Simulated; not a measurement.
A run of the program:

The input input.yaml:

```yaml
crystal:
  lattice:
    - [2.0915, 1.207528088, 9.7123333333]
    - [-2.0915, 1.207528088, 9.7123333333]
    - [0.0, -2.415056176, 9.7123333333]
  atoms:
    - { symbol: Bi, position: [0.60194, 0.60194, 0.60194] }
    - { symbol: Bi, position: [0.39806, 0.39806, 0.39806] }
    - { symbol: Te, position: [0.0, 0.0, 0.0] }
    - { symbol: Se, position: [0.7884, 0.7884, 0.7884] }
    - { symbol: Se, position: [0.2116, 0.2116, 0.2116] }
hamiltonian:
  xc: revpbe
  pseudopotentials: { kind: paw }
kpoints:
  mp_grid: { grid: [7, 7, 7] }
scf:
  occupations: { method: fermi_dirac, width: 0.05 }
output:
  forces: true
  stress: true
  eigenvalues: true
  write_density: true
  write_potential: true
  elf: true
  volumetric_format: npy
relax:
  f_tol: 0.01
  max_steps: 40
  cell: { stress_tol: 0.05 }
```

Potentials or basis: built-in PAW.

Command:

```sh
$ dft run input.yaml --threads 2 --pin off --max-ram 5632MiB --backend cpu --events-out ev --progress --plain --runs-dir out
```

Hardware: 2 threads of Arm Neoverse V1, with other jobs on the host.

**Question.** Estimate the wall time of this run.

**Answer.** Wall time 6.1 min on 2 threads of Arm Neoverse V1 (shared host), peak memory 0.73 GiB. Counts: scf iterations 171, plane waves 4143, k points 44, bands 47, ion steps 20.
